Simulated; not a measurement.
# BP: the effect of functional

Crystal: BP.

```xyz
4
Lattice="3.2508 0.0000 0.0000 -1.6254 2.8153 0.0000 0.0000 0.0000 5.3938" Properties=species:S:1:pos:R:3 pbc="T T T"
P     0.0000    1.8769    2.0205
P     1.6254    0.9384    4.7174
B     0.0000    1.8769    0.0022
B     1.6254    0.9384    2.6991
```

Measurements of this composition are mostly on another form, of space group No. 216.

The cell isn't the ideal one: volume scaled by 1.06.

Alike in all runs:

| Property | Result |
| --- | --- |
| Program | unnamed code |
| Task | single point |
| Potentials or basis | built-in PAW |
| k mesh | 10 × 10 × 5 |
| Occupations | fermi-dirac, width 0.05 eV |
| Spin | no spin polarisation |

```tsv
functional	cutoff	gap on the mesh (eV)	pressure (GPa)	largest force (eV/Å)
r2SCAN	500 eV (not typed: the program's choice for these potentials)	1.45	-8.5	0.03
LDA	420 eV (not typed: the program's choice for these potentials)	1.20	-12.9	0.04
PBEsol	420 eV (not typed: the program's choice for these potentials)	?	?	?
```

What does the run with functional PBEsol give?

gap on the mesh 1.15 eV; pressure -10.0 GPa; largest force 0.03 eV/Å.

Caveats: odd divisions of the mesh miss points on the zone boundary, where band edges often lie, so the gap on the mesh can be too wide; the PAW data sets come from PBE, with cores solved anew for the run's functional, which leaves a small shift of forces and pressure.

A k mesh can miss the band edges.

Wall time of the runs with 4 atoms in the input: LDA single point, 1.7 s; PBEsol single point, 1.9 s; r2SCAN single point, 3.3 s. They ran on one thread of Intel Xeon at 2.3 GHz. Launch command: `dft run input.yaml --threads 1 --pin off --max-ram 3584MiB --backend cpu --events-out ev --progress --plain --runs-dir out`. The times give a sense of scale, and aren't a controlled comparison. The hosts were shared with other jobs. The program was a development build.
